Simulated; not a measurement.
The following input was run with an electronic-structure code.

```yaml
crystal:
  lattice:
    - [1.540698181, 0.8895225095, 4.8137698526]
    - [-1.540698181, 0.8895225095, 4.8137698526]
    - [0.0, -1.779045019, 4.8137698526]
  atoms:
    - { symbol: Ti, position: [0.24549783, 0.24549783, 0.24549783] }
    - { symbol: Ti, position: [0.75450217, 0.75450217, 0.75450217] }
    - { symbol: C, position: [0.5, 0.5, 0.5] }
basis:
  ecutwfc: 420
kpoints:
  mp_grid: { grid: [18, 18, 18] }
hamiltonian:
  xc: pbe
scf:
  occupations: { method: gaussian, width: 0.1 }
output:
  forces: true
  stress: true
  eigenvalues: true
relax:
  adjacent_minimum: "off"
  f_tol: 0.01
  max_steps: 40
```

Command:
```bash
dft run input.yaml --threads 1 --pin off --max-ram 2560MiB --backend cpu --events-out ev --progress --plain --runs-dir out
```

Theory: DFT PBE, scalar-relativistic, plane waves, PAW.

Part of what the program printed, abridged (iterations and final results):

```
SCF iter   1: F=—  HF=-5252.245020 eV  |F-HF|=—  |Δ(HF+E_count)|=         —  Δρ=7.46e-3  dr2=3.01e-2  ethr=1.77e-3  ⟨swp⟩=4.2  Hψ=43210  notcnv=0
SCF iter   2: F=—  HF=-5252.239663 eV  |F-HF|=—  |Δ(HF+E_count)|=   5.36e-3  Δρ=3.96e-3  dr2=1.07e-2  ethr=1.07e-4  ⟨swp⟩=1.0  Hψ=15080  notcnv=0
SCF iter   3: F=—  HF=-5252.237403 eV  |F-HF|=—  |Δ(HF+E_count)|=   2.26e-3  Δρ=8.45e-4  dr2=6.81e-4  ethr=3.83e-5  ⟨swp⟩=2.1  Hψ=12383  notcnv=0
SCF iter   4: F=—  HF=-5252.237276 eV  |F-HF|=—  |Δ(HF+E_count)|=   1.26e-4  Δρ=2.68e-4  dr2=3.72e-5  ethr=2.43e-6  ⟨swp⟩=2.0  Hψ=13286  notcnv=0
SCF iter   5: F=—  HF=-5252.237267 eV  |F-HF|=—  |Δ(HF+E_count)|=   9.33e-6  Δρ=8.16e-5  dr2=3.13e-6  ethr=1.33e-7  ⟨swp⟩=2.7  Hψ=17045  notcnv=0
SCF iter   6: F=-5252.237267 eV  HF=-5252.237267 eV  |F-HF|=7.28e-8  |Δ(HF+E_count)|=   2.39e-7  Δρ=2.09e-5  dr2=1.66e-7  ethr=8.93e-9  ⟨swp⟩=5.1  Hψ=40343  notcnv=0
SCF 1 converged in 6 iterations: F = -5252.237267 eV  dr2 = 1.66e-7
relax step   1: F+E_penalty+E_count = -5252.23726682 eV  Δ(F+E_penalty+E_count) = +0.000e0 eV  max|allowed force component| = 3.268e-3 eV/Å  Δτ_max = 0.0000 Å  (6 SCF iters, dr2 threshold 2.50e-6 eV, accepted)
Initial density: handed on by an earlier stage of this run
Initial wavefunctions: those handed on with the density
SCF iter   1: F=—  HF=-5252.237255 eV  |F-HF|=—  |Δ(HF+E_count)|=         —  Δρ=2.09e-5  dr2=1.67e-7  ethr=5.95e-10  ⟨swp⟩=1.0  Hψ=34803  notcnv=0
SCF iter   2: F=-5252.237267 eV  HF=-5252.237267 eV  |F-HF|=7.36e-9  |Δ(HF+E_count)|=   1.15e-5  Δρ=1.14e-5  dr2=5.37e-8  ethr=5.95e-10  ⟨swp⟩=2.9  Hψ=17688  notcnv=0
SCF iter   3: F=-5252.237267 eV  HF=-5252.237267 eV  |F-HF|=2.00e-9  |Δ(HF+E_count)|=   1.78e-9  Δρ=4.52e-6  dr2=9.66e-9  ethr=1.92e-10  ⟨swp⟩=1.0  Hψ=10434  notcnv=0
SCF iter   4: F=-5252.237267 eV  HF=-5252.237267 eV  |F-HF|=1.80e-10  |Δ(HF+E_count)|=   1.00e-9  Δρ=8.20e-7  dr2=2.67e-10  ethr=3.45e-11  ⟨swp⟩=2.0  Hψ=11580  notcnv=0
SCF iter   5: F=-5252.237267 eV  HF=-5252.237267 eV  |F-HF|=9.09e-13  |Δ(HF+E_count)|=  5.37e-11  Δρ=2.73e-7  dr2=2.65e-11  ethr=1.00e-12  ⟨swp⟩=3.0  Hψ=18338  notcnv=0
SCF iter   6: F=-5252.237267 eV  HF=-5252.237267 eV  |F-HF|=1.82e-12  |Δ(HF+E_count)|=  7.28e-12  Δρ=3.00e-8  dr2=2.84e-13  ethr=1.00e-12  ⟨swp⟩=1.0  Hψ=23194  notcnv=0
SCF 2 converged in 6 iterations: F = -5252.237267 eV  dr2 = 2.84e-13
relax step   2: F+E_penalty+E_count = -5252.23726687 eV  Δ(F+E_penalty+E_count) = -4.860e-8 eV  max|allowed force component| = 3.141e-3 eV/Å  Δτ_max = 0.0000 Å  (6 SCF iters, accepted)
SCF converged after 6 iterations
Free energy (F): -5252.237267 eV
Harris-Foulkes:  -5252.237267 eV  (|F-HF|=1.82e-12)
Internal energy: -5252.227504 eV  (E = F + TS)
E sigma→0 (E₀):  -5252.232385 eV
Entropy (-TS):   -0.009763 eV (-3.254 meV/atom)
Fermi energy:    13.305976 eV
--- Per-component energies (eV) ---
  E_band       = -294.591606
  E_kinetic    = 635.002211
  E_local      = -1768.206726  (includes V_loc(G=0)·N_el)
  E_nonlocal   = 40.021051
  E_hartree    = 725.350454
  E_xc         = -244.855889
  E_vxc        = -305.993182  (∫ρ·V_xc dr)
  E_paw        = -2192.898288  (= ΣΔE_a)
  E_vpaw       = -346.116128  (= ΣTr[D̂ρ^β])
  E_aug_tail   = 0.000273  (compensation charges beyond the density's cutoff)
  E_ewald      = -2446.640590
  E_smearing   = -0.009763  (= −TS)
--- Forces (eV/Å), atoms counted from 1 ---
  atom   1  Ti     0.00000000     0.00000000     0.00314122
  atom   2  Ti     0.00000000     0.00000000    -0.00314122
  atom   3  C      0.00000000     0.00000000     0.00000000
--- Stress (GPa, compression-positive) ---
        0.464175       0.000000       0.000000
        0.000000       0.464175       0.000000
        0.000000       0.000000       0.733726
  P = ⅓ Tr σ = 0.5540 GPa (5.540 kbar)
--- Band table (eV; the first three rows and the last of 580) ---
  k-point 0: bands = ["-43.4278", "-43.3270", "-20.0120", "-19.4952", "-19.4952", "-19.4496", "-19.4191", "-19.4191", "1.9077", "8.4502", "10.7390", "10.7390", "11.2391", "13.7828", "13.7828", "14.3015", "15.2226", "15.2226"]
  k-point 1: bands = ["-43.4258", "-43.3264", "-20.0066", "-19.5061", "-19.4976", "-19.4512", "-19.4295", "-19.4214", "1.9513", "8.5070", "10.5036", "10.7504", "11.4342", "13.7301", "13.8158", "14.3212", "15.0980", "15.2295"]
  k-point 2: bands = ["-43.4198", "-43.3249", "-19.9911", "-19.5364", "-19.5045", "-19.4602", "-19.4563", "-19.4280", "2.0768", "8.6717", "10.1286", "10.7801", "11.6782", "13.5775", "13.9122", "14.3830", "14.8004", "15.2614"]
  k-point 579: bands = ["-43.4001", "-43.3551", "-19.8373", "-19.6338", "-19.4716", "-19.4716", "-19.4430", "-19.4430", "2.1672", "7.6430", "10.8896", "10.8896", "12.4033", "13.4439", "14.1541", "14.1541", "15.0500", "15.0500"]
--- Relaxed structure (2 steps of the walk, 2 accepted, 0 SCFs on fresh bases) ---
  F+E_penalty+E_count = -5252.23726687 eV   max|allowed force component| = 3.141e-3 eV/Å
  atoms:
    - { symbol: Ti, position: [0.24549783, 0.24549783, 0.24549783] }
    - { symbol: Ti, position: [0.75450217, 0.75450217, 0.75450217] }
    - { symbol: C, position: [0.5, 0.5, 0.5] }
```

The relaxation met its thresholds.

It took 41 s on 1 thread of Intel(R) Xeon(R) Platinum 8259CL CPU @ 2.50GHz (Skylake/Cascade Lake) (shared host), peak memory 0.66 GiB.